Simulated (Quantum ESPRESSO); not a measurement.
Wanted: the native input for a Quantum ESPRESSO 7.5 run.

```yaml
Task: band structure
Functional: r2SCAN
Potentials_or_basis: SG15 PBE 1.2
Cutoff: 952 eV
Density_cutoff: 3810 eV
k_mesh: 4 × 4 × 2
Occupations: fermi-dirac, width 0.05 eV
Spin: no spin polarisation
Symmetry: off
Mixing_beta: 0.5
Most_SCF_iterations: 120
SCF_threshold: 1e-08 Ry
```

The system is In2Se3.

```
In Se
1.0
     3.97541    0.00000    0.00000
     1.98610    3.44403    0.00000
     0.01644    0.02833    9.86408
In Se
2 3
Direct
  0.66685 0.66583 0.18963
  0.33315 0.33417 0.81037
  0.66656 0.66882 0.67635
  0.33344 0.33118 0.32365
  0.00000 0.00000 0.00000
```

The cell comes from a database or a generator and needn't be the stable form of this composition.

The input as run:

pw.in

```
&CONTROL
  calculation = 'scf'
  prefix = 'pwscf'
  outdir = './tmp'
  pseudo_dir = './pseudo'
  tprnfor = .true.
  tstress = .true.
  disk_io = 'low'
/
&SYSTEM
  ibrav = 0
  celldm(1) = 8
  nat = 5
  ntyp = 2
  ecutwfc = 70
  nbnd = 31
  input_dft = 'r2scan'
  occupations = 'smearing'
  smearing = 'fd'
  degauss = 0.00367493
  nosym = .true.
/
&ELECTRONS
  conv_thr = 1d-08
  electron_maxstep = 120
  mixing_beta = 0.5
/
ATOMIC_SPECIES
In   114.8180 In_ONCV_PBE-1.2.upf
Se    78.9710 Se_ONCV_PBE-1.2.upf
CELL_PARAMETERS alat
  0.9390542239424   0.0000000000000   0.0000000000000
  0.4691478329657   0.8135344824334   0.0000000000000
  0.0038833954773   0.0066928826998   2.3300508224758
ATOMIC_POSITIONS crystal
In     0.6668480600    0.6658312300    0.1896293000
In     0.3331519400    0.3341687700    0.8103707000
Se     0.6665612000    0.6688156900    0.6763452800
Se     0.3334388000    0.3311843100    0.3236547200
Se     0.0000000000    0.0000000000    0.0000000000
K_POINTS automatic
4 4 2 0 0 0
```

bands.in

```
&CONTROL
  calculation = 'bands'
  prefix = 'pwscf'
  outdir = './tmp'
  pseudo_dir = './pseudo'
  disk_io = 'low'
  verbosity = 'high'
/
&SYSTEM
  ibrav = 0
  celldm(1) = 8
  nat = 5
  ntyp = 2
  ecutwfc = 70
  nbnd = 31
  input_dft = 'r2scan'
  occupations = 'smearing'
  smearing = 'fd'
  degauss = 0.00367493
  nosym = .true.
/
&ELECTRONS
  conv_thr = 1d-08
  electron_maxstep = 120
  mixing_beta = 0.5
  diago_full_acc = .true.
  startingwfc = 'random'
/
ATOMIC_SPECIES
In   114.8180 In_ONCV_PBE-1.2.upf
Se    78.9710 Se_ONCV_PBE-1.2.upf
CELL_PARAMETERS alat
  0.9390542239424   0.0000000000000   0.0000000000000
  0.4691478329657   0.8135344824334   0.0000000000000
  0.0038833954773   0.0066928826998   2.3300508224758
ATOMIC_POSITIONS crystal
In     0.6668480600    0.6658312300    0.1896293000
In     0.3331519400    0.3341687700    0.8103707000
Se     0.6665612000    0.6688156900    0.6763452800
Se     0.3334388000    0.3311843100    0.3236547200
Se     0.0000000000    0.0000000000    0.0000000000
K_POINTS crystal
60
 0.0000000000  0.0000000000  0.5000000000 1
 0.0000000000  0.0000000000  0.2500000000 1
 0.0000000000  0.0000000000  0.0000000000 1
 0.0625000000  0.0000000000  0.0000000000 1
 0.1250000000  0.0000000000  0.0000000000 1
 0.1875000000  0.0000000000  0.0000000000 1
 0.2500000000  0.0000000000  0.0000000000 1
 0.3125000000  0.0000000000  0.0000000000 1
 0.3750000000  0.0000000000  0.0000000000 1
 0.4375000000  0.0000000000  0.0000000000 1
 0.5000000000  0.0000000000  0.0000000000 1
 0.5000000000  0.0000000000  0.5000000000 1
 0.4444444444  0.0000000000  0.4444444444 1
 0.3888888889  0.0000000000  0.3888888889 1
 0.3333333333  0.0000000000  0.3333333333 1
 0.2777777778  0.0000000000  0.2777777778 1
 0.2222222222  0.0000000000  0.2222222222 1
 0.1666666667  0.0000000000  0.1666666667 1
 0.1111111111  0.0000000000  0.1111111111 1
 0.0555555556  0.0000000000  0.0555555556 1
 0.0000000000  0.0000000000  0.0000000000 1
 0.0000000000  0.0555555556  0.0000000000 1
 0.0000000000  0.1111111111  0.0000000000 1
 0.0000000000  0.1666666667  0.0000000000 1
 0.0000000000  0.2222222222  0.0000000000 1
 0.0000000000  0.2777777778  0.0000000000 1
 0.0000000000  0.3333333333  0.0000000000 1
 0.0000000000  0.3888888889  0.0000000000 1
 0.0000000000  0.4444444444  0.0000000000 1
 0.0000000000  0.5000000000  0.0000000000 1
 0.0000000000  0.5000000000  0.5000000000 1
 0.0000000000  0.4444444444  0.4444444444 1
 0.0000000000  0.3888888889  0.3888888889 1
 0.0000000000  0.3333333333  0.3333333333 1
 0.0000000000  0.2777777778  0.2777777778 1
 0.0000000000  0.2222222222  0.2222222222 1
 0.0000000000  0.1666666667  0.1666666667 1
 0.0000000000  0.1111111111  0.1111111111 1
 0.0000000000  0.0555555556  0.0555555556 1
 0.0000000000  0.0000000000  0.0000000000 1
 0.0555555556  0.0555555556  0.0000000000 1
 0.1111111111  0.1111111111  0.0000000000 1
 0.1666666667  0.1666666667  0.0000000000 1
 0.2222222222  0.2222222222  0.0000000000 1
 0.2777777778  0.2777777778  0.0000000000 1
 0.3333333333  0.3333333333  0.0000000000 1
 0.3888888889  0.3888888889  0.0000000000 1
 0.4444444444  0.4444444444  0.0000000000 1
 0.5000000000  0.5000000000  0.0000000000 1
 0.5000000000  0.5000000000  0.5000000000 1
 0.4500000000  0.4500000000  0.4500000000 1
 0.4000000000  0.4000000000  0.4000000000 1
 0.3500000000  0.3500000000  0.3500000000 1
 0.3000000000  0.3000000000  0.3000000000 1
 0.2500000000  0.2500000000  0.2500000000 1
 0.2000000000  0.2000000000  0.2000000000 1
 0.1500000000  0.1500000000  0.1500000000 1
 0.1000000000  0.1000000000  0.1000000000 1
 0.0500000000  0.0500000000  0.0500000000 1
 0.0000000000  0.0000000000  0.0000000000 1
```

Potentials or basis: SG15 PBE 1.2.

Command:

```bash
$ OMP_NUM_THREADS=1 mpirun -n 2 pw.x -nk 2 -in pw.in > pw.out
$ OMP_NUM_THREADS=1 mpirun -n 2 pw.x -nk 2 -in bands.in > bands.out
```

Results of the run:

* Pressure: -0.1 GPa
* Largest force: 0.072 eV/Å
* Band gap on the k mesh: 0.33 eV, indirect (least direct gap 0.58 eV)
* Band gap along the path: 0.31 eV, indirect (least direct gap 0.58 eV)

Caveat: the k mesh is coarse (spacing up to 0.46 Å⁻¹), so the values aren't converged; the potentials were made for another functional, which shifts forces and pressure; spin-orbit coupling is left out, which moves the levels of the heavy elements.

Run time: 7.1 min on 2 MPI ranks on Intel(R) Xeon(R) 6975P-C (Granite Rapids), on a shared host, peak memory 0.44 GiB a rank.
